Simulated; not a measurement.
Runs of the program on GeSe. Symmetry: Fm-3m, No. 225, cubic system. The conventional cell has a = 5.617 Å, b = 5.617 Å, c = 5.617 Å, α = 90.00°, β = 90.00°, γ = 90.00°. Se (site symmetry m-3m) is surrounded by 6 Ge at 2.81 Å. Ge (site symmetry m-3m) has 6 Se at 2.81 Å as nearest neighbours. Measurements of this composition are mostly on another form, of space group No. 62.

```csv
screening of exact exchange,gap on the mesh (eV),pressure (GPa)
0.2 1/A,-,-0.1
0.3 1/A,-,-0.4
0.6 1/A,-,(a)
0.4 1/A,-,-0.4
0.15 1/A,(b),0.0
0.1 1/A,0.37,0.1
```

Alike in all rows: task single point; level HSE(alpha, omega); potentials or basis all-electron PAW datasets made for the crystal; no spin polarisation; cell as given; k mesh 4 × 4 × 4; cutoff (eV) 290; smearing fermi-dirac 0.05 eV; the mesh is coarse, so values aren't converged.

Q: Fill in the values left out.

A: (a) -0.3; (b) 0.24.

Caveats: all runs use coarse meshes.

A k mesh can miss the band edges, and the runs leave out spin-orbit coupling on Ge, Se.

Time and hardware: 6 timed runs behind this (HSE(alpha single point; inputs of 2 atoms) took 24 to 28 s of wall time each (median 25 s), on one thread of Arm Neoverse V2. The hosts were shared with other jobs. The program was a development build.
